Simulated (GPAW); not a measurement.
# TiPd (P4/mmm) in GPAW: notebook

One crystal, TiPd, is run at these levels: PBEsol; tasks: relaxation of cell and atoms.

All numbers are computed with GPAW 26.7.0; they aren't measurements. Logs are shortened: lines on timing, memory, paths and dates and some standing lists are left out, and cuts for length are marked. The log counts tension as positive stress, the text compression.

## 1. The structure

It takes space group P4/mmm (No. 123, tetragonal). The conventional cell has a = 2.815 Å, b = 2.815 Å, c = 3.866 Å, α = 90.00°, β = 90.00°, γ = 90.00°. Pd (site symmetry 4/mmm) has 8 Ti at 2.77 Å and 4 Pd at 2.81 Å as nearest neighbours. Ti (site symmetry 4/mmm) has 8 Pd at 2.77 Å and 4 Ti at 2.81 Å as nearest neighbours.

The cell comes from a database or a generator and needn't be the stable form of this composition.

## 2. Relaxation of cell and atoms, PBEsol

Contents of run.py:

```python
from ase import Atoms
from ase.filters import FrechetCellFilter
from ase.io import write
from ase.optimize import BFGS
from gpaw import GPAW, PW, setup_paths

setup_paths.insert(0, '.')

atoms = Atoms(['Pd', 'Ti'],
              cell=[[2.81470904, 0.0, 0.0],
                    [0.0, 2.81470904, 0.0],
                    [0.0, 0.0, 3.86576424]],
              scaled_positions=[[0.5, 0.5, 0.5],
                                [0.0, 0.0, 0.0]],
              pbc=True)

calc = GPAW(mode=PW(600),
            xc='PBEsol',
            kpts={'size': (8, 8, 6), 'gamma': True},
            occupations={'name': 'fermi-dirac', 'width': 0.05},
            nbands=27,
            convergence={'density': 1e-05, 'forces': 0.0001},
            maxiter=150,
            txt='gpaw.txt')
atoms.calc = calc
opt = BFGS(FrechetCellFilter(atoms), trajectory='relax.traj', logfile='-')
done = opt.run(fmax=0.02, steps=60)
calc.write('gs.gpw')
write('result.traj', atoms)
print('Converged:', done)
print('Cell:', atoms.cell.cellpar().round(4))
print('Volume:', round(atoms.get_volume(), 4))
print(atoms.get_scaled_positions().round(5))
```

Potentials or basis: PAW data sets generated in the run's folder for this functional, pw.

Command:

```console
gpaw-setup -f PBEsol Pd Ti
OMP_NUM_THREADS=1 python run.py
```

gpaw.txt:

```text
__  _  _
 | _ |_)|_||  |
 |__||  | ||/\| - 26.7.0

Input parameters:
  mode=PW(ecut=600.0),
  convergence={'density': 1e-05, 'forces': 0.0001},
  kpts=MonkhorstPack(size=(8, 8, 6), gamma=True),
  maxiter=150,
  nbands=27,
  occupations=Occupations(name='fermi-dirac', width=0.05),
  xc=XC(name='PBEsol')

Diagonalizing LCAO Hamiltonian
Converting LCAO to pw mode
   .------.
  /|      |
 * |      |
 | | Pd   |
 | |      |
 | .------.
 |/      /
 Ti-----*

Atoms  # Å, Bohr magnetons
|   | symbol |        x |        y |        z |    initial magnetic moments |
|---|--------|----------|----------|----------|-----------------------------|
| 0 |     Pd | 1.407355 | 1.407355 | 1.932882 | ( 0.0000,  0.0000,  0.0000) |
| 1 |     Ti | 0.000000 | 0.000000 | 0.000000 | ( 0.0000,  0.0000,  0.0000) |

Unit cell  # Å
| periodic |        x |        y |        z |  lengths |    angles |
|----------|----------|----------|----------|----------|-----------|
|      yes | 2.814709 | 0.000000 | 0.000000 | 2.814709 | 90.000000 |
|      yes | 0.000000 | 2.814709 | 0.000000 | 2.814709 | 90.000000 |
|      yes | 0.000000 | 0.000000 | 3.865764 | 3.865764 | 90.000000 |

Number of symmetries: 16
Symmetry operations  # r_c * U_cc + t_c -> r_c
|    | kind |            matrix            |
|----|------|------------------------------|
|  0 |  E   |  1, 0, 0,  0, 1, 0,  0, 0, 1 |
|  1 |  σ   |  1, 0, 0,  0, 1, 0,  0, 0,-1 |
|  2 |  σ   |  1, 0, 0,  0,-1, 0,  0, 0, 1 |
|  3 |  C2  |  1, 0, 0,  0,-1, 0,  0, 0,-1 |
|  4 |  σ   |  0, 1, 0,  1, 0, 0,  0, 0, 1 |
|  5 |  C2  |  0, 1, 0,  1, 0, 0,  0, 0,-1 |
|  6 |  C4  |  0, 1, 0, -1, 0, 0,  0, 0, 1 |
|  7 |  S4  |  0, 1, 0, -1, 0, 0,  0, 0,-1 |
|  8 |  C4  |  0,-1, 0,  1, 0, 0,  0, 0, 1 |
[... 202 lines left out ...]
No gap
No difference between direct/indirect transitions

Stress tensor  # eV/Ang^3
|        x |        y |        z |
|----------|----------|----------|
| 0.021700 | 0.000000 | 0.000000 |
| 0.000000 | 0.021700 | 0.000000 |
| 0.000000 | 0.000000 | 0.027920 |

Forces  # eV/Ang
|        x |        y |       z |
|----------|----------|---------|
| -0.00000 | -0.00000 | 0.00000 |  # Pd   0
| -0.00000 |  0.00000 | 0.00000 |  # Ti   1

Interpolating wave functions to new cell
   .------.
  /|      |
 * |      |
 | | Pd   |
 | |      |
 | .------.
 |/      /
 Ti-----*

Atoms  # Å, Bohr magnetons
|   | symbol |         x |        y |        z |    initial magnetic moments |
|---|--------|-----------|----------|----------|-----------------------------|
| 0 |     Pd |  1.404018 | 1.404018 | 1.926988 | ( 0.0000,  0.0000,  0.0000) |
| 1 |     Ti | -0.000000 | 0.000000 | 0.000000 | ( 0.0000,  0.0000,  0.0000) |

Unit cell  # Å
| periodic |        x |        y |        z |  lengths |    angles |
|----------|----------|----------|----------|----------|-----------|
|      yes | 2.808036 | 0.000000 | 0.000000 | 2.808036 | 90.000000 |
|      yes | 0.000000 | 2.808036 | 0.000000 | 2.808036 | 90.000000 |
|      yes | 0.000000 | 0.000000 | 3.853976 | 3.853976 | 90.000000 |

Number of symmetries: 16
Symmetry operations  # r_c * U_cc + t_c -> r_c
|    | kind |            matrix            |
|----|------|------------------------------|
|  0 |  E   |  1, 0, 0,  0, 1, 0,  0, 0, 1 |
|  1 |  σ   |  1, 0, 0,  0, 1, 0,  0, 0,-1 |
|  2 |  σ   |  1, 0, 0,  0,-1, 0,  0, 0, 1 |
|  3 |  C2  |  1, 0, 0,  0,-1, 0,  0, 0,-1 |
|  4 |  σ   |  0, 1, 0,  1, 0, 0,  0, 0, 1 |
|  5 |  C2  |  0, 1, 0,  1, 0, 0,  0, 0,-1 |
|  6 |  C4  |  0, 1, 0, -1, 0, 0,  0, 0, 1 |
|  7 |  S4  |  0, 1, 0, -1, 0, 0,  0, 0,-1 |
|  8 |  C4  |  0,-1, 0,  1, 0, 0,  0, 0, 1 |
[... 198 lines left out ...]
No gap
No difference between direct/indirect transitions

Stress tensor  # eV/Ang^3
|        x |        y |        z |
|----------|----------|----------|
| 0.014124 | 0.000000 | 0.000000 |
| 0.000000 | 0.014124 | 0.000000 |
| 0.000000 | 0.000000 | 0.019367 |

Forces  # eV/Ang
|        x |        y |       z |
|----------|----------|---------|
|  0.00000 |  0.00000 | 0.00000 |  # Pd   0
| -0.00000 | -0.00000 | 0.00000 |  # Ti   1

Interpolating wave functions to new cell

           Pd

       Ti

Atoms  # Å, Bohr magnetons
|   | symbol |        x |        y |        z |    initial magnetic moments |
|---|--------|----------|----------|----------|-----------------------------|
| 0 |     Pd | 1.397594 | 1.397594 | 1.914910 | ( 0.0000,  0.0000,  0.0000) |
| 1 |     Ti | 0.000000 | 0.000000 | 0.000000 | ( 0.0000,  0.0000,  0.0000) |

Unit cell  # Å
| periodic |        x |         y |         z |  lengths |    angles |
|----------|----------|-----------|-----------|----------|-----------|
|      yes | 2.795189 |  0.000000 |  0.000000 | 2.795189 | 90.000000 |
|      yes | 0.000000 |  2.795189 | -0.000000 | 2.795189 | 90.000000 |
|      yes | 0.000000 | -0.000000 |  3.829820 | 3.829820 | 90.000000 |

Number of symmetries: 16
Symmetry operations  # r_c * U_cc + t_c -> r_c
|    | kind |            matrix            |
|----|------|------------------------------|
|  0 |  E   |  1, 0, 0,  0, 1, 0,  0, 0, 1 |
|  1 |  σ   |  1, 0, 0,  0, 1, 0,  0, 0,-1 |
|  2 |  σ   |  1, 0, 0,  0,-1, 0,  0, 0, 1 |
|  3 |  C2  |  1, 0, 0,  0,-1, 0,  0, 0,-1 |
|  4 |  σ   |  0, 1, 0,  1, 0, 0,  0, 0, 1 |
|  5 |  C2  |  0, 1, 0,  1, 0, 0,  0, 0,-1 |
|  6 |  C4  |  0, 1, 0, -1, 0, 0,  0, 0, 1 |
|  7 |  S4  |  0, 1, 0, -1, 0, 0,  0, 0,-1 |
|  8 |  C4  |  0,-1, 0,  1, 0, 0,  0, 0, 1 |
[... 199 lines left out ...]
No gap
No difference between direct/indirect transitions

Stress tensor  # eV/Ang^3
|         x |         y |        z |
|-----------|-----------|----------|
| -0.001699 |  0.000000 | 0.000000 |
|  0.000000 | -0.001699 | 0.000000 |
|  0.000000 |  0.000000 | 0.001318 |

Forces  # eV/Ang
|        x |       y |       z |
|----------|---------|---------|
| -0.00000 | 0.00000 | 0.00000 |  # Pd   0
|  0.00000 | 0.00000 | 0.00000 |  # Ti   1

Interpolating wave functions to new cell

           Pd

       Ti

Atoms  # Å, Bohr magnetons
|   | symbol |        x |        y |        z |    initial magnetic moments |
|---|--------|----------|----------|----------|-----------------------------|
| 0 |     Pd | 1.397942 | 1.397942 | 1.914839 | ( 0.0000,  0.0000,  0.0000) |
| 1 |     Ti | 0.000000 | 0.000000 | 0.000000 | ( 0.0000,  0.0000,  0.0000) |

Unit cell  # Å
| periodic |        x |         y |         z |  lengths |    angles |
|----------|----------|-----------|-----------|----------|-----------|
|      yes | 2.795884 | -0.000000 | -0.000000 | 2.795884 | 90.000000 |
|      yes | 0.000000 |  2.795884 |  0.000000 | 2.795884 | 90.000000 |
|      yes | 0.000000 | -0.000000 |  3.829678 | 3.829678 | 90.000000 |

Number of symmetries: 16
Symmetry operations  # r_c * U_cc + t_c -> r_c
|    | kind |            matrix            |
|----|------|------------------------------|
|  0 |  E   |  1, 0, 0,  0, 1, 0,  0, 0, 1 |
|  1 |  σ   |  1, 0, 0,  0, 1, 0,  0, 0,-1 |
|  2 |  σ   |  1, 0, 0,  0,-1, 0,  0, 0, 1 |
|  3 |  C2  |  1, 0, 0,  0,-1, 0,  0, 0,-1 |
|  4 |  σ   |  0, 1, 0,  1, 0, 0,  0, 0, 1 |
|  5 |  C2  |  0, 1, 0,  1, 0, 0,  0, 0,-1 |
|  6 |  C4  |  0, 1, 0, -1, 0, 0,  0, 0, 1 |
|  7 |  S4  |  0, 1, 0, -1, 0, 0,  0, 0,-1 |
|  8 |  C4  |  0,-1, 0,  1, 0, 0,  0, 0, 1 |
[... 196 lines left out ...]
No gap
No difference between direct/indirect transitions

Stress tensor  # eV/Ang^3
|         x |         y |        z |
|-----------|-----------|----------|
| -0.001186 | -0.000000 | 0.000000 |
| -0.000000 | -0.001186 | 0.000000 |
|  0.000000 |  0.000000 | 0.001747 |

Forces  # eV/Ang
|       x |       y |       z |
|---------|---------|---------|
| 0.00000 | 0.00000 | 0.00000 |  # Pd   0
| 0.00000 | 0.00000 | 0.00000 |  # Ti   1

Interpolating wave functions to new cell

           Pd

       Ti

Atoms  # Å, Bohr magnetons
|   | symbol |        x |        y |        z |    initial magnetic moments |
|---|--------|----------|----------|----------|-----------------------------|
| 0 |     Pd | 1.399336 | 1.399336 | 1.913210 | ( 0.0000,  0.0000,  0.0000) |
| 1 |     Ti | 0.000000 | 0.000000 | 0.000000 | ( 0.0000,  0.0000,  0.0000) |

Unit cell  # Å
| periodic |        x |         y |         z |  lengths |    angles |
|----------|----------|-----------|-----------|----------|-----------|
|      yes | 2.798672 |  0.000000 | -0.000000 | 2.798672 | 90.000000 |
|      yes | 0.000000 |  2.798672 |  0.000000 | 2.798672 | 90.000000 |
|      yes | 0.000000 | -0.000000 |  3.826421 | 3.826421 | 90.000000 |

Number of symmetries: 16
Symmetry operations  # r_c * U_cc + t_c -> r_c
|    | kind |            matrix            |
|----|------|------------------------------|
|  0 |  E   |  1, 0, 0,  0, 1, 0,  0, 0, 1 |
|  1 |  σ   |  1, 0, 0,  0, 1, 0,  0, 0,-1 |
|  2 |  σ   |  1, 0, 0,  0,-1, 0,  0, 0, 1 |
|  3 |  C2  |  1, 0, 0,  0,-1, 0,  0, 0,-1 |
|  4 |  σ   |  0, 1, 0,  1, 0, 0,  0, 0, 1 |
|  5 |  C2  |  0, 1, 0,  1, 0, 0,  0, 0,-1 |
|  6 |  C4  |  0, 1, 0, -1, 0, 0,  0, 0, 1 |
|  7 |  S4  |  0, 1, 0, -1, 0, 0,  0, 0,-1 |
|  8 |  C4  |  0,-1, 0,  1, 0, 0,  0, 0, 1 |
[... 197 lines left out ...]
No gap
No difference between direct/indirect transitions

Stress tensor  # eV/Ang^3
|        x |         y |         z |
|----------|-----------|-----------|
| 0.000181 |  0.000000 |  0.000000 |
| 0.000000 |  0.000181 | -0.000000 |
| 0.000000 | -0.000000 |  0.002385 |

Forces  # eV/Ang
|        x |       y |       z |
|----------|---------|---------|
|  0.00000 | 0.00000 | 0.00000 |  # Pd   0
| -0.00000 | 0.00000 | 0.00000 |  # Ti   1

Interpolating wave functions to new cell

           Pd

       Ti

Atoms  # Å, Bohr magnetons
|   | symbol |        x |        y |        z |    initial magnetic moments |
|---|--------|----------|----------|----------|-----------------------------|
| 0 |     Pd | 1.400691 | 1.400691 | 1.910305 | ( 0.0000,  0.0000,  0.0000) |
| 1 |     Ti | 0.000000 | 0.000000 | 0.000000 | ( 0.0000,  0.0000,  0.0000) |

Unit cell  # Å
| periodic |        x |         y |        z |  lengths |    angles |
|----------|----------|-----------|----------|----------|-----------|
|      yes | 2.801381 | -0.000000 | 0.000000 | 2.801381 | 90.000000 |
|      yes | 0.000000 |  2.801381 | 0.000000 | 2.801381 | 90.000000 |
|      yes | 0.000000 | -0.000000 | 3.820609 | 3.820609 | 90.000000 |

Number of symmetries: 16
Symmetry operations  # r_c * U_cc + t_c -> r_c
|    | kind |            matrix            |
|----|------|------------------------------|
|  0 |  E   |  1, 0, 0,  0, 1, 0,  0, 0, 1 |
|  1 |  σ   |  1, 0, 0,  0, 1, 0,  0, 0,-1 |
|  2 |  σ   |  1, 0, 0,  0,-1, 0,  0, 0, 1 |
|  3 |  C2  |  1, 0, 0,  0,-1, 0,  0, 0,-1 |
|  4 |  σ   |  0, 1, 0,  1, 0, 0,  0, 0, 1 |
|  5 |  C2  |  0, 1, 0,  1, 0, 0,  0, 0,-1 |
|  6 |  C4  |  0, 1, 0, -1, 0, 0,  0, 0, 1 |
|  7 |  S4  |  0, 1, 0, -1, 0, 0,  0, 0,-1 |
|  8 |  C4  |  0,-1, 0,  1, 0, 0,  0, 0, 1 |
[... 197 lines left out ...]
No gap
No difference between direct/indirect transitions

Stress tensor  # eV/Ang^3
|        x |        y |        z |
|----------|----------|----------|
| 0.000814 | 0.000000 | 0.000000 |
| 0.000000 | 0.000814 | 0.000000 |
| 0.000000 | 0.000000 | 0.001931 |

Forces  # eV/Ang
|        x |        y |       z |
|----------|----------|---------|
| -0.00000 | -0.00000 | 0.00000 |  # Pd   0
|  0.00000 |  0.00000 | 0.00000 |  # Ti   1

Interpolating wave functions to new cell

           Pd

       Ti

Atoms  # Å, Bohr magnetons
|   | symbol |        x |        y |        z |    initial magnetic moments |
|---|--------|----------|----------|----------|-----------------------------|
| 0 |     Pd | 1.401455 | 1.401455 | 1.907486 | ( 0.0000,  0.0000,  0.0000) |
| 1 |     Ti | 0.000000 | 0.000000 | 0.000000 | ( 0.0000,  0.0000,  0.0000) |

Unit cell  # Å
| periodic |        x |         y |        z |  lengths |    angles |
|----------|----------|-----------|----------|----------|-----------|
|      yes | 2.802909 | -0.000000 | 0.000000 | 2.802909 | 90.000000 |
|      yes | 0.000000 |  2.802909 | 0.000000 | 2.802909 | 90.000000 |
|      yes | 0.000000 | -0.000000 | 3.814972 | 3.814972 | 90.000000 |

Number of symmetries: 16
Symmetry operations  # r_c * U_cc + t_c -> r_c
|    | kind |            matrix            |
|----|------|------------------------------|
|  0 |  E   |  1, 0, 0,  0, 1, 0,  0, 0, 1 |
|  1 |  σ   |  1, 0, 0,  0, 1, 0,  0, 0,-1 |
|  2 |  σ   |  1, 0, 0,  0,-1, 0,  0, 0, 1 |
|  3 |  C2  |  1, 0, 0,  0,-1, 0,  0, 0,-1 |
|  4 |  σ   |  0, 1, 0,  1, 0, 0,  0, 0, 1 |
|  5 |  C2  |  0, 1, 0,  1, 0, 0,  0, 0,-1 |
|  6 |  C4  |  0, 1, 0, -1, 0, 0,  0, 0, 1 |
|  7 |  S4  |  0, 1, 0, -1, 0, 0,  0, 0,-1 |
|  8 |  C4  |  0,-1, 0,  1, 0, 0,  0, 0, 1 |
[... 197 lines left out ...]
No gap
No difference between direct/indirect transitions

Stress tensor  # eV/Ang^3
|        x |        y |        z |
|----------|----------|----------|
| 0.000559 | 0.000000 | 0.000000 |
| 0.000000 | 0.000559 | 0.000000 |
| 0.000000 | 0.000000 | 0.000709 |

Forces  # eV/Ang
|        x |       y |       z |
|----------|---------|---------|
|  0.00000 | 0.00000 | 0.00000 |  # Pd   0
| -0.00000 | 0.00000 | 0.00000 |  # Ti   1

# Writing to gs.gpw (mode='')
```

Wall time 3.1 min (1 thread of Intel Xeon Platinum 8259CL at 2.50GHz (Skylake/Cascade Lake), shared host); peak memory 0.27 GiB.

What came out:

| Property | Result |
| --- | --- |
| Free energy | -12.8819 eV |
| Relaxed volume | 14.99 Å³/atom |
| Relaxed cell | a = 2.803 Å, b = 2.803 Å, c = 3.815 Å, α = 90.00°, β = 90.00°, γ = 90.00° |
| Space group after relaxing (to 0.05 Å) | P4/mmm (No. 123) |
| Energy gained by relaxing | 3.4 meV/atom |
| Ionic steps | 7 |
| Pressure after relaxing | -0.1 GPa |
| Band gap on the k mesh | none (metal or under the smearing width) |

The path:
```csv
step,energy change (eV),largest force (eV/Å),pressure (GPa),volume (Å³)
1,0.0000,0.0000,-3.81,30.63
2,-0.0041,0.0000,-2.54,30.39
3,-0.0064,0.0000,0.11,29.92
4,-0.0065,0.0000,0.03,29.94
5,-0.0067,0.0000,-0.15,29.97
6,-0.0068,0.0000,-0.19,29.98
7,-0.0068,0.0000,-0.10,29.97
```

Final structure:
```
Pd Ti
1.0
     2.80291    0.00000    0.00000
     0.00000    2.80291    0.00000
     0.00000    0.00000    3.81497
Pd Ti
1 1
Direct
  0.50000 0.50000 0.50000
  0.00000 0.00000 0.00000
```

Caveat: the real-space grid changes only in steps as the cell moves.

(Part 1 of 3 ends here.)
